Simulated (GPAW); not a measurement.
## Cu3Au (Auricupride): relaxation of cell and atoms with revPBE+D3(BJ)

The system is Cu3Au (Auricupride).

```
Au Cu
1.0
     3.74000    0.00000    0.00000
     0.00000    3.74000    0.00000
     0.00000    0.00000    3.74000
Au Cu
1 3
Direct
  0.00000 0.00000 0.00000
  0.50000 0.50000 0.00000
  0.50000 0.00000 0.50000
  0.00000 0.50000 0.50000
```

```yaml
Program: GPAW 26.7.0
Task: relaxation of cell and atoms
Functional: revPBE
Dispersion: D3(BJ)
Potentials_or_basis: the program's PAW data sets (release 1.2.1) made for this functional
Cutoff: 600 eV
Basis: pw
k_mesh: 7 × 7 × 7
Occupations: fermi-dirac, width 0.05 eV
Spin: no spin polarisation
Maxiter: 150
Optimizer: BFGS
Fmax: 0.02 eV/Å
Max_steps: 40
Convergence: density=1e-05 forces=0.0001
```

* Relaxed volume: 12.71 Å³/atom
* Relaxed cell: a = 3.704 Å, b = 3.704 Å, c = 3.704 Å, α = 90.00°, β = 90.00°, γ = 90.00°
* Space group after relaxing (to 0.05 Å): Pm-3m (No. 221)
* Energy gained by relaxing: 4.6 meV/atom
* Ionic steps: 3
* Pressure after relaxing: 0.2 GPa
* Band gap on the k mesh: none (metal or under the smearing width)
* Dispersion energy per atom: -1.189 eV

The path:
```csv
step,energy change (eV),largest force (eV/Å),pressure (GPa),volume (Å³)
1,0.0000,0.0000,-4.49,52.31
2,-0.0051,0.0000,-3.89,52.11
3,-0.0185,0.0000,0.18,50.82
```

Final structure:
```
Au Cu
1.0
     3.70414    0.00000    0.00000
     0.00000    3.70414    0.00000
     0.00000    0.00000    3.70414
Au Cu
1 3
Direct
  0.00000 0.00000 0.00000
  0.50000 0.50000 0.00000
  0.50000 0.00000 0.50000
  0.00000 0.50000 0.50000
```

Levels at points of the mesh, in eV from the Fermi level:
```tsv
k point	band 20	band 21	band 22	band 23	band 24	band 25
(0.00, 0.00, 0.00)	-1.36	-1.36	1.27	1.27	1.27	6.32
```

Run time: 83 s on 1 thread of Arm Neoverse V2, on a shared host, peak memory 0.25 GiB.

Caveat: with these Cu and Au data sets, volumes or pressures lay over 1.5 % or 2 GPa off other programs in two to four cells of ten; the real-space grid changes only in steps as the cell moves; pairwise dispersion overbinds metals, which lowers pressure and volume. Spin-orbit coupling is left out, which matters for the levels of Au.
